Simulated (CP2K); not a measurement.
Runs of CP2K 2026.2 on HgS. It takes space group Fm-3m (No. 225, cubic). Conventional cell: a = 5.582 Å, b = 5.582 Å, c = 5.582 Å, α = 90.00°, β = 90.00°, γ = 90.00°. Hg (site symmetry m-3m) is surrounded by 6 S at 2.79 Å. Around S (site symmetry m-3m) lie 6 Hg at 2.79 Å. Measurements of this composition are mostly on another form, of space group No. 152.

```tsv
level	potentials or basis	smearing	NGRIDS	points a segment of the path (NPOINTS)	bands added on the path	CUTOFF of the grids	gap on the mesh (eV)	pressure (GPa)
LDA	GTH_POTENTIALS Hg GTH-PADE-q12, S GTH-PADE-q6; TZVP-MOLOPT-PBE-GTH basis	fermi-dirac 0.1 eV	5	6	4	450 Ry	none	-6.8
TB-mBJ	POTENTIAL_UZH Hg GTH-PBE-q12, S GTH-PBE-q6; TZVP-MOLOPT-PBE-GTH basis	fermi-dirac 0.1 eV	5	10	4	675 Ry	none	-
r2SCAN	POTENTIAL_UZH Hg GTH-SCAN-q12, S GTH-SCAN-q6; TZVP-MOLOPT-SCAN-GTH basis	fermi-dirac 0.1 eV	4	8	4	675 Ry	none	-2.7
PBEsol	POTENTIAL_UZH Hg GTH-PBE-q12, S GTH-PBE-q6; TZVP-MOLOPT-PBE-GTH basis	fermi-dirac 0.05 eV	5	6	2	450 Ry	none	(a)
```

Alike in all rows: task band structure; no spin polarisation; cell as given; k mesh 8 × 8 × 8.

Task: Estimate the missing entries.

Result: (a) -4.0.

Caveats: spin-orbit coupling is left out, which moves the levels of the heavy elements; the basis of atomic orbitals isn't converged, which shifts pressures, moduli and gaps; the potentials were made for another functional, which shifts forces and pressure (some runs); this is a model potential without an energy functional, so only levels have meaning (some runs).

A k mesh can miss the band edges, and the runs leave out spin-orbit coupling on Hg.

A gap of «none» marks a metal or a gap under the smearing width.

Runs at the PBE level aren't shown here.

Wall times with 2 atoms in the input: LDA band structure, 19 s; PBEsol band structure, 20 s; r2SCAN band structure, 43 s; TB-mBJ band structure, 92 s. They ran on 2 threads of Intel Xeon Platinum 8488C (Sapphire Rapids). Launch command: `OMP_NUM_THREADS=2 cp2k.psmp -i hgs_bands.inp -o hgs_bands.out`. This isn't a like-for-like benchmark. The hosts were shared, so the times are rough.
